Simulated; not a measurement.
# CaAlSiH: frozen-core PAW against all-electron methods

```yaml
crystal:
  lattice:
    - [4.14328, 0.00000, 0.00000]
    - [-2.07164, 3.58819, 0.00000]
    - [0.00000, 0.00000, 4.69823]
  atoms:
    - { symbol: Ca, position: [0.00000, 0.00000, 0.99992] }
    - { symbol: Al, position: [0.66667, 0.33333, 0.45711] }
    - { symbol: Si, position: [0.33333, 0.66667, 0.56589] }
    - { symbol: H, position: [0.66667, 0.33333, 0.08378] }
```

Atom numbers follow the list: Ca1, Al2, Si3, H4.

Structure from Materials Project entry mp-568177 (possibly hypothetical), not relaxed further.

All numbers are computed: DFT, r2SCAN, PAW with the program's default frozen-core files, scalar-relativistic; DFT, r2SCAN, all-electron PAW with datasets made for the crystal, scalar-relativistic; DFT, r2SCAN, all-electron LAPW, scalar-relativistic.

For PAW: a Γ-centred 8×8×6 k mesh, Fermi–Dirac smearing of 0.02 eV, cutoff 500 eV, no spin polarisation; the PAW files were made with PBE, and the program remakes their frozen cores for this functional. The crystal-made all-electron datasets (AE datasets) take a cutoff of 280 eV at this cell. LAPW targets a basis error of 1 meV/atom. The runs share mesh, smearing and spin set-up. Plane-wave (PAW) pressures include the program's estimate of the Pulay term.

Stress and pressure are positive in compression.

Levels count from the top of the valence band.

```
                      quantity     PAW  AE datasets    LAPW
                pressure (GPa)   -0.54        -0.56   -0.56
               stress xx (GPa)   -0.74        -0.76   -0.76
               stress zz (GPa)   -0.15        -0.17   -0.17
        force on Al2, z (eV/Å)  -0.077       -0.078  -0.078
        force on Si3, z (eV/Å)  -0.056       -0.056  -0.056
         force on H4, z (eV/Å)   0.141        0.142   0.143
                 band gap (eV)   0.600        0.600   0.600
highest filled level at H (eV)  -1.880       -1.881  -1.881
  lowest empty level at H (eV)   1.828        1.830   1.830
highest filled level at Γ (eV)  -0.874       -0.873  -0.873
  lowest empty level at Γ (eV)   1.912        1.913   1.913
highest filled level at K (eV)  -0.764       -0.764  -0.764
  lowest empty level at K (eV)   1.064        1.065   1.065
```

PAW's pressure differs from the LAPW value by +0.02 GPa. Datasets made for the crystal and LAPW share parts of one code, so their agreement isn't an independent check.

Timing: 3 timed runs behind this (inputs of 4 atoms) took 45 to 69 s of wall time each, on one thread (processor not recorded). The program was a development build.
